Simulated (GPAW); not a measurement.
Crystal: Mo2SeS3.

```
Mo Se S
1.0
     3.21728    0.00000    0.00000
    -1.60864    2.78625    0.00000
     0.00000    0.00000   13.09157
Mo Se S
2 1 3
Direct
  0.00000 0.00000 0.25673
  0.33333 0.66667 0.74772
  0.33333 0.66667 0.12667
  0.33333 0.66667 0.37353
  0.00000 0.00000 0.62992
  0.00000 0.00000 0.86545
```

The cell comes from a database or a generator and needn't be the stable form of this composition.

Base run:

* Program: GPAW 26.7.0
* Functional: PBEsol
* Potentials or basis: PAW data sets generated in the run's folder for this functional
* Cutoff: 600 eV
* Basis: pw
* k mesh: 7 × 7 × 2
* Occupations: fermi-dirac, width 0.05 eV
* Spin: no spin polarisation
* Hubbard terms: Mo d U = 4 eV

Its results: pressure -2.6 GPa; largest force 0.090 eV/Å.

The run is repeated on the same cell with these changes: hubbard terms from Mo d U = 4 eV to none. What comes out?

Pressure -3.2 GPa; largest force 0.156 eV/Å.

Caveats: this functional lacks dispersion, which binds the layers, so the pressure and a relaxed spacing across them are unreliable.

Not every run made on this cell is shown here.

Wall-clock times with 6 atoms in the input: PBEsol band structure, 4.3 min; PBEsol+U band structure, 4.6 min. They ran on one thread of Arm Neoverse V2. Each time covers all that its run computed. The hosts were shared with other jobs, which can slow a run.
